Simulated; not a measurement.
**TlCl3: the band gap up the ladder of functionals**

The task here is to estimate one member of a computed series from the others.

Program: an electronic-structure code. PAW datasets, plane waves. Calculated at 0 K for a non-magnetic cell.

## The system as given

The cell was relaxed beforehand with r2SCAN+rVV10.

Space group C2/m (No. 12), monoclinic; a = 6.577 Å, b = 11.379 Å, c = 6.293 Å, β = 110.0° in the conventional setting, 27.67 Å³ an atom. Near Tl stand 6 Cl at 2.61 Å; near Cl stand 2 Tl at 2.61 Å.

Coordinates:

```cif
data_structure
_symmetry_space_group_name_H-M 'C2/m'
_symmetry_Int_Tables_number 12
_cell_length_a 6.5775
_cell_length_b 11.3785
_cell_length_c 6.2933
_cell_angle_alpha 90.000
_cell_angle_beta 109.976
_cell_angle_gamma 90.000
_cell_volume 442.67
loop_
_atom_site_label
_atom_site_type_symbol
_atom_site_symmetry_multiplicity
_atom_site_Wyckoff_symbol
_atom_site_fract_x
_atom_site_fract_y
_atom_site_fract_z
_atom_site_occupancy
Tl1 Tl 4 g 0.50000 0.66644 0.00000 1
Cl1 Cl 8 j 0.75463 0.82676 0.24916 1
Cl2 Cl 4 i 0.23273 0.00000 0.25330 1
```

Set-up of the first run:

input.yaml reads:

```yaml
crystal:
  lattice:
    - [3.2887448791, -5.6892602704, -0.0050656407]
    - [3.2887448791, 5.6892602704, -0.0050656407]
    - [-2.1408421462, 0.0, 5.9180256782]
  atoms:
    - { symbol: Tl, position: [0.8335603451, 0.1664396549, 0.0] }
    - { symbol: Tl, position: [0.1664396549, 0.8335603451, 0.0] }
    - { symbol: Cl, position: [0.9278620912, 0.5813899101, 0.2491618627] }
    - { symbol: Cl, position: [0.0721379088, 0.4186100899, 0.7508381373] }
    - { symbol: Cl, position: [0.4186100899, 0.0721379088, 0.7508381373] }
    - { symbol: Cl, position: [0.5813899101, 0.9278620912, 0.2491618627] }
    - { symbol: Cl, position: [0.2327342265, 0.2327342265, 0.2533043223] }
    - { symbol: Cl, position: [0.7672657735, 0.7672657735, 0.7466956777] }
kpoints:
  mp_grid: { grid: [6, 6, 4] }
  band_path:
    path:
      - [[0.0, 0.0, 0.0], [-0.5, 0.5, 7.127488571503e-34], [-0.5, 0.5, 0.5], [-3.817580401488e-20, -3.817580401488e-20, 0.5], [0.0, 0.0, 0.0]]
      - [[-0.5, 1.03167868986e-17, 0.5], [0.0, 0.0, 0.0], [-0.5, 1.00737513511e-17, -2.704196698082e-17]]
    npoints: 10
hamiltonian:
  xc: pbe
scf:
  occupations: { method: fermi_dirac, width: 0.02 }
  n_extra_bands: 6
output:
  forces: true
  stress: true
  eigenvalues: true
```

On the command line:

```sh
$ dft run input.yaml --threads 4 --pin off --max-ram 5529MiB --backend cpu --events-out ev --progress --plain --runs-dir out
```

Steps of the session up to this table: Band structure with PBE; r2SCAN; HSE06; PBE+SOC at the same geometry; PBE0 at the same geometry.

One of the session's tables, all rows but one given; the rest of the session is left out.

```
  level  gap (eV)
    PBE      2.18
 r2SCAN      2.56
  HSE06         ?
PBE+SOC      2.18
   PBE0      4.02
```

**Question.** Estimate the row for HSE06.

As computed: gap (eV): 3.30. In the column «gap (eV)» it lies between r2SCAN (2.56) and PBE0 (4.02).

Meshes: PBE 6×6×4, r2SCAN 6×6×4, HSE06 4×4×4, PBE+SOC 6×6×4, PBE0 4×4×4

Against HSE06, PBE is short by 1.12 eV, at 66 % of it, and r2SCAN 77 %. PBE0 lies 0.72 eV above HSE06, which differs from it by screening the long-range exchange.

Limits of these values: Warnings in the runs' records: stress scf threshold loose, stress exchange threshold loose.

Time and hardware: 5 timed runs behind this (inputs of 8 atoms) took 7.5 s to 2.8 min of wall time each (median 64 s), on 4 threads of Arm Neoverse V2. For example: PBE band structure, 7.5 s; r2SCAN single point, 14 s; HSE06 single point, 2.8 min; PBE0 single point, 2.8 min. The times give a sense of scale, and aren't a controlled comparison. The hosts were shared, and the program was a development build.
